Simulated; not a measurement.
Stability checks on a candidate for NbC

It was relaxed at this level from a Materials Project cell.

Theory: DFT PBE, scalar-relativistic, plane waves, PAW. Settings of the last relaxation (4-atom cell): 420 eV, 18×18×10 k points, Gaussian smearing of 0.10 eV, no spin polarisation.

```cif
data_structure
_symmetry_space_group_name_H-M 'P 1'
_symmetry_Int_Tables_number 1
_cell_length_a 3.1190
_cell_length_b 3.1190
_cell_length_c 5.3440
_cell_angle_alpha 90.000
_cell_angle_beta 90.000
_cell_angle_gamma 120.000
_cell_volume 45.02
loop_
_atom_site_label
_atom_site_type_symbol
_atom_site_fract_x
_atom_site_fract_y
_atom_site_fract_z
_atom_site_occupancy
Nb1 Nb 0.66667 0.33333 0.75000 1
Nb2 Nb 0.33333 0.66667 0.25000 1
C1 C 0.00000 0.00000 0.00000 1
C2 C 0.00000 0.00000 0.50000 1
```

The zero of energy is the elements' standard structures at the same level; no fitted shifts are applied.

**Question.** These tests were run: energy against the elements; phonons at Γ; elastic tensor. What do they show?

**Answer.**

| test | result |
| --- | --- |
| energy against the elements | −0.44 eV/atom |
| phonons at Γ | lowest optical mode 165 cm⁻¹ |
| elastic tensor | least eigenvalue 87 GPa |

It fails none of these tests. Competing phases weren't compared here. Phonons away from Γ weren't computed.

The reference form of C is held partly by dispersion forces, which this level lacks. The run for the phonons used an 18×18×10 k mesh and Fermi–Dirac smearing of 0.15 eV. The run for the elastic tensor used an 18×18×10 k mesh and Fermi–Dirac smearing of 0.15 eV. Another cell of NbC relaxed alike, in Fm-3m (a cell as deposited in COD), lies 100 meV/atom lower, so this cell isn't the stable form at this level.

Wall time of the runs, where recorded: PBE single point (2 runs, 4 atoms), 1.6 to 6.2 s each; PBE cell relaxation (3 runs, 2 to 4 atoms), 9 to 67 s each; PBE phonon run, 8.9 min; PBE elastic-constant run (4 atoms), 9.6 min. They ran on one thread of Intel Xeon at 2.7 GHz. Launch command: `dft run input.yaml --threads 1 --pin off --max-ram 2560MiB --backend cpu --events-out ev --progress --plain --runs-dir out`. The times give a sense of scale, and aren't a controlled comparison. The hosts were shared, so the times are rough. The program was a development build.
